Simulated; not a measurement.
**ZrAsRu: computed properties**

Level of theory: DFT PBEsol, scalar-relativistic, plane waves, PAW.

Plane waves to 420 eV, a k mesh through Γ of 6×6×10 on the computed 9-atom cell and Gaussian smearing (0.10 eV); no spin polarisation.

The structure is relaxed at this level of theory with its symmetry kept. Whether it is the stable form of this composition wasn't checked.

```
Zr As Ru
1.0
     6.54974    0.00000    0.00000
    -3.27487    5.67224    0.00000
     0.00000    0.00000    3.89217
Zr As Ru
3 3 3
Direct
  0.41777 0.41777 0.50000
  0.58223 0.00000 0.50000
  0.00000 0.58223 0.50000
  0.00000 0.00000 0.50000
  0.66667 0.33333 0.00000
  0.33333 0.66667 0.00000
  0.00000 0.24344 0.00000
  0.24344 0.00000 0.00000
  0.75656 0.75656 0.00000
```

Question: Formation energy from the elements' standard states (uncorrected)?

Answer: -0.914 eV/atom.

Question: Density of states at the Fermi level?

Answer: 10.02 states/eV per cell.

Question: Löwdin character within 0.5 eV of the Fermi level?

Answer: Ru 4d 45 %, Zr 4d 41 %, As 4p 8 %.

Question: Bulk modulus?

Answer: 206 GPa.

Question: Its pressure derivative?

Answer: 4.6.

Question: Bader charges (e)?

Answer: Zr (3 in the cell) 1.46, As (1 in the cell) -0.49, As (2 in the cell) -1.08, Ru (3 in the cell) -0.58.

Timing: 12 of the runs behind this (inputs of 2 to 9 atoms) took 1.2 s to 3.3 min of wall time each (median 1.9 min), on 2 to 4 threads of Arm Neoverse V1 or Arm Neoverse V2 (where recorded). Some hosts were shared with other jobs. The program was a development build.
